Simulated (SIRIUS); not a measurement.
Crystal: TiRh.

```
Rh Ti
1.0
     3.11520    0.00000    0.00000
     0.00000    3.11520    0.00000
     0.00000    0.00000    3.11520
Rh Ti
1 1
Direct
  0.00000 0.00000 0.00000
  0.50000 0.50000 0.50000
```

The cell comes from a database or a generator and needn't be the stable form of this composition.

- Program: SIRIUS 7.10.0
- Task: single point
- Functional: PBE
- Potentials or basis: PseudoDojo 0.4.1 PBE standard (scalar relativistic)
- Cutoff: 1202 eV
- Density cutoff: 4809 eV
- k mesh: 9 × 9 × 9
- Occupations: fermi-dirac, width 0.05 eV
- Spin: no spin polarisation

On this cell: pressure -0.7 GPa; largest force zero by symmetry; band gap on the k mesh none (metal or under the smearing width).

The same run follows on a disturbed copy (atoms moved at random, drawn with an rms of 0.05 Å):

```
Rh Ti
1.0
     3.11520    0.00000    0.00000
     0.00000    3.11520    0.00000
     0.00000    0.00000    3.11520
Rh Ti
1 1
Direct
  0.99062 0.00905 0.01545
  0.50750 0.49738 0.48607
```

**Question.** What does the disturbed cell give?

**Answer.** The energy (extrapolated to zero smearing) moves by +12.3 meV/atom; pressure -0.1 GPa; largest force 0.442 eV/Å; band gap on the k mesh none (metal or under the smearing width).

Forces in eV/Å, atoms in the order of the input:
```
Rh   0.209 -0.145 -0.361
Ti  -0.209  0.145  0.361
```

Stress tensor (GPa, compression positive):
```
 0.07 -0.07 -0.16
-0.07  0.20  0.11
-0.16  0.11 -0.44
```

Cost: of two timed runs behind this (PBE single point; inputs of 2 atoms), the shorter took 66 s of wall time and the longer 9.3 min, on one thread of Arm Neoverse V1 or Arm Neoverse V2. The hosts were shared with other jobs, which can slow a run.
